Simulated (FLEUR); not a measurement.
# PdPt (R-3m) in FLEUR: a series of runs, part 2 of 2

FLEUR MaX-R8.1 (later development tree). Earlier steps stand in the parts before.

## Step 3: Equation of state, r2SCAN, 14.21 Å³/atom (volume scaled by 0.94)

Changes to inp.xml since step 2:

```diff
@@ -6,3 +6,3 @@
    <calculationSetup>
-      <cutoffs Kmax="4.1" Gmax="12.7" GmaxXC="12.7" numbands="0"/>
+      <cutoffs Kmax="4.17" Gmax="12.9" GmaxXC="12.9" numbands="0"/>
       <scfLoop itmax="80" minDistance="0.0001" maxIterBroyd="30" imix="Anderson" alpha="0.05" precondParam="0.0" spinf="2.0" sdNocoIR="T"/>
@@ -27,3 +27,3 @@
       <xi:include xmlns:xi="http://www.w3.org/2001/XInclude" href="sym.xml"> </xi:include>
-      <bulkLattice scale="1.0">
+      <bulkLattice scale="0.9795861087">
          <bravaisMatrix>
@@ -37,3 +37,3 @@
       <species name="Platinum (Pt)" element="Pt" atomicNumber="78">
-         <mtSphere radius="2.42" gridPoints="801" logIncrement="0.017"/>
+         <mtSphere radius="2.35" gridPoints="801" logIncrement="0.017"/>
          <atomicCutoffs lmax="10" lnonsphr="10"/>
@@ -54,3 +54,3 @@
       <species name="Palladium (Pd)" element="Pd" atomicNumber="46">
-         <mtSphere radius="2.42" gridPoints="801" logIncrement="0.016"/>
+         <mtSphere radius="2.35" gridPoints="801" logIncrement="0.016"/>
          <atomicCutoffs lmax="10" lnonsphr="10"/>
```

Potentials or basis: all-electron, FLAPW.

Run with:

```
inpgen -f crystal.txt -profile fastHighL
# inp.xml edited to the form shown
fleur_MPI
```

Output:

```text
Welcome to FLEUR        (www.flapw.de)
      MaX-Release 8.1          (www.max-centre.eu)
 func_ids         498         497         498         497
 MetaGGA potential functional detected - V_tau will be computed
 Auxiliary Potential for radial basis: exchange=         117  correlation=         130
The functional 'Re-regularized SCAN exchange by Furness et al' is an exchange functional, it belongs to the 'MGGA' family and is defined in the reference(s):
[1] J. W. Furness, A. D. Kaplan, J. Ning, J. P. Perdew, and J. Sun.,  J. Phys. Chem. Lett. 11, 8208-8215 (2020)
[2] J. W. Furness, A. D. Kaplan, J. Ning, J. P. Perdew, and J. Sun.,  J. Phys. Chem. Lett. 11, 9248-9248 (2020)
The functional 'Re-regularized SCAN correlation by Furness et al' is a correlation functional, it belongs to the 'MGGA' family and is defined in the reference(s):
[1] J. W. Furness, A. D. Kaplan, J. Ning, J. P. Perdew, and J. Sun.,  J. Phys. Chem. Lett. 11, 8208-8215 (2020)
[2] J. W. Furness, A. D. Kaplan, J. Ning, J. P. Perdew, and J. Sun.,  J. Phys. Chem. Lett. 11, 9248-9248 (2020)
 Using same functional for VXC and EXC

 ========== k-point set info ==========
 Selected k-point list: default-1
 k-point list type: mesh
 11 x 11 x 11
 Number of k points: 146

 ------------Calculation Setup---------------------------
 Number of MPI-tasks      :            1
 Number of PE/node        :            1
 Number of OMP-threads    :            1
 Most efficient MPI parallelization for:
           1           2          73         146
 Additional eigenvalue parallelization possible
 Number of basis functions:          317
 Approximate size of matrices (H+S) per k-point:         0.001 GB
 --------------------------------------------------------
The functional 'Hammer, Hansen, and Norskov' is an exchange functional, it belongs to the 'GGA' family and is defined in the reference(s):
[1] B. Hammer, L. B. Hansen, and J. K. Nørskov.,  Phys. Rev. B 59, 7413 (1999)
The functional 'Perdew, Burke & Ernzerhof' is a correlation functional, it belongs to the 'GGA' family and is defined in the reference(s):
[1] J. P. Perdew, K. Burke, and M. Ernzerhof.,  Phys. Rev. Lett. 77, 3865 (1996)
[2] J. P. Perdew, K. Burke, and M. Ernzerhof.,  Phys. Rev. Lett. 78, 1396 (1997)
 Using same functional for VXC and EXC
 Using auxiliary GGA potential for the first iteration of MetaGGA calculation.
 Reset of history
 Reset of history
 Iteration:     1   Distance:      57.41500569 me/bohr^3
The functional 'Hammer, Hansen, and Norskov' is an exchange functional, it belongs to the 'GGA' family and is defined in the reference(s):
[1] B. Hammer, L. B. Hansen, and J. K. Nørskov.,  Phys. Rev. B 59, 7413 (1999)
The functional 'Perdew, Burke & Ernzerhof' is a correlation functional, it belongs to the 'GGA' family and is defined in the reference(s):
[1] J. P. Perdew, K. Burke, and M. Ernzerhof.,  Phys. Rev. Lett. 77, 3865 (1996)
[2] J. P. Perdew, K. Burke, and M. Ernzerhof.,  Phys. Rev. Lett. 78, 1396 (1997)
 Using same functional for VXC and EXC
 Iteration:     2   Distance:      53.48602211 me/bohr^3
The functional 'Hammer, Hansen, and Norskov' is an exchange functional, it belongs to the 'GGA' family and is defined in the reference(s):
[1] B. Hammer, L. B. Hansen, and J. K. Nørskov.,  Phys. Rev. B 59, 7413 (1999)
The functional 'Perdew, Burke & Ernzerhof' is a correlation functional, it belongs to the 'GGA' family and is defined in the reference(s):
[1] J. P. Perdew, K. Burke, and M. Ernzerhof.,  Phys. Rev. Lett. 77, 3865 (1996)
[2] J. P. Perdew, K. Burke, and M. Ernzerhof.,  Phys. Rev. Lett. 78, 1396 (1997)
 Using same functional for VXC and EXC
 Iteration:     3   Distance:      50.70300368 me/bohr^3
The functional 'Hammer, Hansen, and Norskov' is an exchange functional, it belongs to the 'GGA' family and is defined in the reference(s):
[1] B. Hammer, L. B. Hansen, and J. K. Nørskov.,  Phys. Rev. B 59, 7413 (1999)
The functional 'Perdew, Burke & Ernzerhof' is a correlation functional, it belongs to the 'GGA' family and is defined in the reference(s):
[1] J. P. Perdew, K. Burke, and M. Ernzerhof.,  Phys. Rev. Lett. 77, 3865 (1996)
[2] J. P. Perdew, K. Burke, and M. Ernzerhof.,  Phys. Rev. Lett. 78, 1396 (1997)
 Using same functional for VXC and EXC
 Iteration:     4   Distance:      18.32454781 me/bohr^3
The functional 'Hammer, Hansen, and Norskov' is an exchange functional, it belongs to the 'GGA' family and is defined in the reference(s):
[1] B. Hammer, L. B. Hansen, and J. K. Nørskov.,  Phys. Rev. B 59, 7413 (1999)
The functional 'Perdew, Burke & Ernzerhof' is a correlation functional, it belongs to the 'GGA' family and is defined in the reference(s):
[1] J. P. Perdew, K. Burke, and M. Ernzerhof.,  Phys. Rev. Lett. 77, 3865 (1996)
[2] J. P. Perdew, K. Burke, and M. Ernzerhof.,  Phys. Rev. Lett. 78, 1396 (1997)
 Using same functional for VXC and EXC
 Iteration:     5   Distance:      10.44247264 me/bohr^3
The functional 'Hammer, Hansen, and Norskov' is an exchange functional, it belongs to the 'GGA' family and is defined in the reference(s):
[... 74 lines left out ...]
 Using same functional for VXC and EXC
 Iteration:    16   Distance:       0.00048742 me/bohr^3
The functional 'Hammer, Hansen, and Norskov' is an exchange functional, it belongs to the 'GGA' family and is defined in the reference(s):
[1] B. Hammer, L. B. Hansen, and J. K. Nørskov.,  Phys. Rev. B 59, 7413 (1999)
The functional 'Perdew, Burke & Ernzerhof' is a correlation functional, it belongs to the 'GGA' family and is defined in the reference(s):
[1] J. P. Perdew, K. Burke, and M. Ernzerhof.,  Phys. Rev. Lett. 77, 3865 (1996)
[2] J. P. Perdew, K. Burke, and M. Ernzerhof.,  Phys. Rev. Lett. 78, 1396 (1997)
 Using same functional for VXC and EXC
 Iteration:    17   Distance:       0.00036952 me/bohr^3
The functional 'Hammer, Hansen, and Norskov' is an exchange functional, it belongs to the 'GGA' family and is defined in the reference(s):
[1] B. Hammer, L. B. Hansen, and J. K. Nørskov.,  Phys. Rev. B 59, 7413 (1999)
The functional 'Perdew, Burke & Ernzerhof' is a correlation functional, it belongs to the 'GGA' family and is defined in the reference(s):
[1] J. P. Perdew, K. Burke, and M. Ernzerhof.,  Phys. Rev. Lett. 77, 3865 (1996)
[2] J. P. Perdew, K. Burke, and M. Ernzerhof.,  Phys. Rev. Lett. 78, 1396 (1997)
 Using same functional for VXC and EXC
 Iteration:    18   Distance:       0.00012466 me/bohr^3
The functional 'Hammer, Hansen, and Norskov' is an exchange functional, it belongs to the 'GGA' family and is defined in the reference(s):
[1] B. Hammer, L. B. Hansen, and J. K. Nørskov.,  Phys. Rev. B 59, 7413 (1999)
The functional 'Perdew, Burke & Ernzerhof' is a correlation functional, it belongs to the 'GGA' family and is defined in the reference(s):
[1] J. P. Perdew, K. Burke, and M. Ernzerhof.,  Phys. Rev. Lett. 77, 3865 (1996)
[2] J. P. Perdew, K. Burke, and M. Ernzerhof.,  Phys. Rev. Lett. 78, 1396 (1997)
 Using same functional for VXC and EXC
 Iteration:    19   Distance:       0.00002461 me/bohr^3

 ********************************************************************
 Run finished successfully
 Stop message:
   all done
 ********************************************************************
```

out.xml (last iteration):

```text
<iteration numberForCurrentRun="   19" overallNumber="   19">
         <energyParameters units="Htr">
            <atomicEP atomType="1" spin="1" branch="6s" branchLowest="-3.06" branchHighest="2.08" value="0.3153455948"/>
            <atomicEP atomType="1" spin="1" branch="6p" branchLowest="-1.34" branchHighest="3.13" value="0.4717421471"/>
            <atomicEP atomType="1" spin="1" branch="5d" branchLowest="-10.59" branchHighest="0.76" value="0.4166262848"/>
            <atomicEP atomType="1" spin="1" branch="5f" branchLowest="-1.91" branchHighest="2.94" value="0.7581748782"/>
[... 142 lines left out ...]
            </atomTypeDependentContributions>
            <tkbTimesEntropy value="0.0011257513"/>
            <freeEnergy value="-23492.2292228591"/>
            <extrapolationTo0K value="-23492.2286599835"/>
         </totalEnergy>
         <densityConvergence units="me/bohr^3">
            <chargeDensity spin="1" distance="0.0000246125"/>
         </densityConvergence>
      </iteration>
```

It took 2.6 min on 1 thread of Intel Xeon 6975P-C (Granite Rapids), shared host; peak memory 0.1 GiB.

Results:

```
Free energy                                           : -639256.1232 eV
Band gap on the k mesh                                : none (metal or under the smearing width)
Valence electrons inside the program's atomic spheres : Pt 16.04; Pd 16.55 (radii Pt 2.35, Pd 2.35 bohr)
```

Caveat: the meta-GGA is that of a development version, with a GGA for the radial functions and cores and without core tails.

## Step 4: Equation of state, r2SCAN, 14.51 Å³/atom (volume scaled by 0.96)

Changes to inp.xml since step 3:

```diff
@@ -27,3 +27,3 @@
       <xi:include xmlns:xi="http://www.w3.org/2001/XInclude" href="sym.xml"> </xi:include>
-      <bulkLattice scale="0.9795861087">
+      <bulkLattice scale="0.9864848297">
          <bravaisMatrix>
```

Run with:

```
inpgen -f crystal.txt -profile fastHighL
# inp.xml edited to the form shown
fleur_MPI
```

Run time: 2.8 min. Hardware: 1 thread of Intel Xeon 6975P-C (Granite Rapids), shared host; peak memory 0.1 GiB.

It converged, with:

```
Free energy                                           : -639256.1705 eV
Band gap on the k mesh                                : none (metal or under the smearing width)
Valence electrons inside the program's atomic spheres : Pt 16.01; Pd 16.52 (radii Pt 2.35, Pd 2.35 bohr)
```

Caveat: the meta-GGA is that of a development version, with a GGA for the radial functions and cores and without core tails.

## Step 5: Equation of state, r2SCAN, 15.12 Å³/atom

Changes to inp.xml since step 4:

```diff
@@ -27,3 +27,3 @@
       <xi:include xmlns:xi="http://www.w3.org/2001/XInclude" href="sym.xml"> </xi:include>
-      <bulkLattice scale="0.9864848297">
+      <bulkLattice scale="1.0000000000">
          <bravaisMatrix>
```

Run with:

```
inpgen -f crystal.txt -profile fastHighL
# inp.xml edited to the form shown
fleur_MPI
```

It took 2.6 min on 1 thread of Intel Xeon 6975P-C (Granite Rapids), shared host; peak memory 0.11 GiB.

It converged, with:

| Quantity | Value |
| --- | --- |
| Free energy | -639256.2021 eV |
| Band gap on the k mesh | none (metal or under the smearing width) |
| Valence electrons inside the program's atomic spheres | Pt 15.96; Pd 16.47 (radii Pt 2.35, Pd 2.35 bohr) |

Caveat: the meta-GGA is that of a development version, with a GGA for the radial functions and cores and without core tails.

## Step 6: Equation of state, r2SCAN, 15.72 Å³/atom (volume scaled by 1.04)

Changes to inp.xml since step 5:

```diff
@@ -27,3 +27,3 @@
       <xi:include xmlns:xi="http://www.w3.org/2001/XInclude" href="sym.xml"> </xi:include>
-      <bulkLattice scale="1.0000000000">
+      <bulkLattice scale="1.0131594038">
          <bravaisMatrix>
```

Potentials or basis: all-electron, FLAPW.

Run with:

```
inpgen -f crystal.txt -profile fastHighL
# inp.xml edited to the form shown
fleur_MPI
```

Run time: 2.6 min. Hardware: 1 thread of Intel Xeon 6975P-C (Granite Rapids), shared host; peak memory 0.11 GiB.

Results (log left out):

- Free energy: -639256.1654 eV
- Band gap on the k mesh: none (metal or under the smearing width)
- Valence electrons inside the program's atomic spheres: Pt 15.91; Pd 16.43 (radii Pt 2.35, Pd 2.35 bohr)

Caveat: the meta-GGA is that of a development version, with a GGA for the radial functions and cores and without core tails.

## Step 7: Equation of state, r2SCAN, 16.02 Å³/atom (volume scaled by 1.06)

Changes to inp.xml since step 6:

```diff
@@ -27,3 +27,3 @@
       <xi:include xmlns:xi="http://www.w3.org/2001/XInclude" href="sym.xml"> </xi:include>
-      <bulkLattice scale="1.0131594038">
+      <bulkLattice scale="1.0196128224">
          <bravaisMatrix>
```

Run with:

```
inpgen -f crystal.txt -profile fastHighL
# inp.xml edited to the form shown
fleur_MPI
```

It took 2.6 min on 1 thread of Intel Xeon 6975P-C (Granite Rapids), shared host; peak memory 0.11 GiB.

Results (log left out):

```
Free energy                                           : -639256.1263 eV
Band gap on the k mesh                                : none (metal or under the smearing width)
Valence electrons inside the program's atomic spheres : Pt 15.89; Pd 16.41 (radii Pt 2.35, Pd 2.35 bohr)
```

Caveat: the meta-GGA is that of a development version, with a GGA for the radial functions and cores and without core tails.

## Step 8: Equation of state, r2SCAN

No new run: the results of the series are fitted here.

What came out:

| Item | Value |
| --- | --- |
| Equilibrium volume | 15.07 Å³/atom |
| Bulk modulus at fixed shape and positions | 229 GPa |

Energy against volume, from the lowest point:
```csv
volume (Å³/atom),energy (meV/atom)
14.210,39.48
14.512,15.78
15.117,0.00
15.721,18.38
16.024,37.89
```

Caveat: the meta-GGA is that of a development version, with a GGA for the radial functions and cores and without core tails; the cell was scaled at fixed shape and fractional positions, which overstates the stiffness of a crystal with free parameters, most of all of layers and chains.
